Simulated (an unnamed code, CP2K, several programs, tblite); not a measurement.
Energy against volume for NiSi3P4 (I-42m) from a database of computed structures, at fixed shape and fractional coordinates, computed by several methods (PBE and r2SCAN, where shown, with plane waves in the unnamed code); the cell shown is that of r2SCAN. With free coordinates or axes held, a curve is too stiff, and on another method's shape its minimum isn't the method's own volume. Space group I-42m (No. 121), tetragonal; a = 5.170 Å, c = 10.368 Å in the conventional setting, 17.32 Å³ an atom. Si has 4 P at 2.28 Å; Si has 4 P at 2.26 Å; Ni has 4 P at 2.15 Å; P has 1 Ni at 2.15 Å and 3 Si at 2.26–2.28 Å. Spin-unpolarised throughout; all numbers are computed. Energies count from each curve's lowest point; fits are third-order Birch-Murnaghan.

```cif
data_structure
_symmetry_space_group_name_H-M 'I-42m'
_symmetry_Int_Tables_number 121
_cell_length_a 5.1696
_cell_length_b 5.1696
_cell_length_c 10.3681
_cell_angle_alpha 90.000
_cell_angle_beta 90.000
_cell_angle_gamma 90.000
_cell_volume 277.08
loop_
_atom_site_label
_atom_site_type_symbol
_atom_site_symmetry_multiplicity
_atom_site_Wyckoff_symbol
_atom_site_fract_x
_atom_site_fract_y
_atom_site_fract_z
_atom_site_occupancy
Si1 Si 4 d 0.50000 0.00000 0.25000 1
Si2 Si 2 b 0.50000 0.50000 0.00000 1
Ni1 Ni 2 a 0.00000 0.00000 0.00000 1
P1 P 8 i 0.25880 0.25880 0.38144 1
```

PBE/DZVP (CP2K), on the shape of the cell shown:

| V (Å³/atom) | E (meV/atom) |
| --- | --- |
| 15.239 | 140.41 |
| 16.278 | 40.24 |
| 17.318 | 0.00 |
| 18.357 | 4.94 |
| 19.396 | 41.92 |

V₀ = 17.70 Å³ an atom and B₀ = 103 GPa.

**Question.** r2SCAN, on the shape of its own relaxed cell, gives
```
V (Å³/atom)  E (meV/atom)
     16.278         25.67
     16.798          6.10
     17.318          0.00
     17.837          5.26
     18.357         20.08
```
What equilibrium volume and bulk modulus follow?

**Answer.** V₀ = 17.32 Å³ an atom and B₀ = 116 GPa.

PBE/SZV (CP2K), on the shape of the cell shown:
```csv
V (Å³/atom),E (meV/atom)
15.239,667.83
16.278,404.39
17.318,216.58
18.357,86.65
19.396,0.00
```
The lowest point is an end point, so the minimum isn't bracketed.

light PBE (260 eV, its own mesh), on the shape of the cell shown:
```tsv
V (Å³/atom)	E (meV/atom)
15.932	67.32
16.625	26.62
17.318	3.25
18.010	0.00
18.703	16.82
19.396	43.97
```
The points scatter about a smooth fit, as a low cutoff and a light mesh can make them, so no fit is quoted.

**Question.** GFN2-xTB (tblite), on the shape of the cell shown, as a cluster of 64 atoms at the zone centre, gives

| V (Å³/atom) | E (meV/atom) |
| --- | --- |
| 15.239 | 213.16 |
| 16.278 | 80.15 |
| 17.318 | 15.44 |
| 18.357 | 0.00 |
| 19.396 | 19.59 |

What equilibrium volume and bulk modulus follow?

**Answer.** V₀ = 18.24 Å³ an atom and B₀ = 98 GPa.

Wall times, where recorded: PBE single point in the unnamed code (6 runs, 8 atoms), 0.59 to 0.93 s each on 2 threads; r2SCAN single point in the unnamed code (5 runs, 8 atoms), 5.1 to 5.8 s each on 2 threads. They ran on AMD EPYC 9R45 (Zen 5). The times give a sense of scale, and aren't a controlled comparison. The hosts were shared, so the times are rough. The unnamed code was a development build.
